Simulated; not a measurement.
## A series in volume scale on ZrPt₃

Results calculated with an electronic-structure code, not measured. Periodic Kohn-Sham DFT of a crystal at fixed atoms, scaled to volume_scale times the given cell; pressure positive in compression, energy less spherical unpolarised free atoms, largest_vzz the field gradient of largest size among the nuclei.

The cell before it is scaled or strained (space group Pm-3m, No. 221):
```
CELL_PARAMETERS angstrom
3.99000 0.00000 0.00000
0.00000 3.99000 0.00000
0.00000 0.00000 3.99000
ATOMIC_POSITIONS crystal
Zr 0.00000 0.00000 0.00000
Pt 0.00000 0.50000 0.50000
Pt 0.50000 0.00000 0.50000
Pt 0.50000 0.50000 0.00000
```

Settings of every row: method all-electron LAPW; functional LDA; relativity scalar; k mesh 9x9x9; filling fermi-dirac; smearing width 0.08 eV; basis error target 1 meV/atom; nucleus gaussian.

Atom start moment: 0 on all atoms.

Limits: no spin-orbit coupling on heavy atoms.

```
row  volume scale  V (Å³/atom)  pressure (GPa)  energy less free atoms (eV/atom)
  1          0.94       14.927          14.334                           -8.7284
  2          0.96       15.245            7.65                             -8.75
  3          0.98       15.563               ?                                 ?
  4          0.99       15.721          -0.995                           -8.7595
  5             1        15.88          -3.548                           -8.7573
  6          1.01       16.039          -5.954                           -8.7525
  7          1.02       16.198          -8.218                           -8.7455
  8          1.04       16.516         -12.357                            -8.725
  9          1.06       16.833         -16.021                           -8.6968
```

Question: what pressure and energy less free atoms should row 3 give?

Worked fit of pressure. Take u = (V_r/V)^(2/3) − 1 with V_r = 15.96 Å³ an atom, which is twice the finite (Eulerian) strain; such expansions in the strain, on which the Birch-Murnaghan equation of state is built, carry the rest volume and the bulk modulus. The shown rows have u = 0.04562, 0.03103, 0.01011, 0.00336, -0.00329, -0.00982, -0.02257, -0.03488. Least squares give pressure = −4.7755 + 362.234 × u + 1186.65 × u² + 1233 × u³ GPa; a parabola predicts inner rows, each left out in turn, worse (root mean square 0.02 against 0.0072 GPa). The rows lie off it by -0.002, 0.006, -0.004, -0.003, 0.000, 0.001, 0.004, -0.002 (root mean square 0.0033 GPa). The pressure vanishes at u = 0.0127, or V = 15.66 Å³ an atom, and there the bulk modulus at fixed shape and fractions is B = −V dP/dV = (2/3)(1 + u) dP/du = 265 GPa. The withheld row has u = 0.01693, so the fit gives −4.7755 + 362.234 × (0.01693) + 1186.65 × (0.01693)² + 1233 × (0.01693)³ = 1.703 GPa.

The calculation gave 1.717 GPa. The fit lies 0.014 GPa (0.046 % of the column's range) below it; its largest miss of a shown row is 0.006 GPa.

Worked fit of energy less free atoms. Take u = (V_r/V)^(2/3) − 1 with V_r = 15.96 Å³ an atom, which is twice the finite (Eulerian) strain; such expansions in the strain, on which the Birch-Murnaghan equation of state is built, carry the rest volume and the bulk modulus. The shown rows have u = 0.04562, 0.03103, 0.01011, 0.00336, -0.00329, -0.00982, -0.02257, -0.03488. Least squares give energy less free atoms = −8.75518 − 0.7119 × u + 27.965 × u² + 11.1 × u³ eV/atom; a parabola predicts inner rows, each left out in turn, worse (root mean square 0.00018 against 3.3e-05 eV/atom). All shown rows lie on it to the printed digit. Its lowest point lies at u = 0.0126, or V = 15.66 Å³ an atom, and the curvature there gives the bulk modulus at fixed shape and fractions, B = (4/9)(1 + u)² E″(u)/V = 265 GPa. The withheld row has u = 0.01693, so the fit gives −8.75518 − 0.7119 × (0.01693) + 27.965 × (0.01693)² + 11.1 × (0.01693)³ = -8.7592 eV/atom.

The calculation gave -8.7592 eV/atom. The fit meets it to the printed digit.

Time and hardware: 9 timed runs behind this (inputs of 4 atoms) took 71 s to 3.9 min of wall time each (median 1.9 min), on one thread of Arm Neoverse V1 or Intel Xeon Platinum 8488C (Sapphire Rapids). Launch command: `dft run input.yaml --threads 1 --pin off --max-ram 4096MiB --backend cpu --events-out ev --progress --plain --runs-dir out`. The hosts were shared with other jobs. The program was a development build.
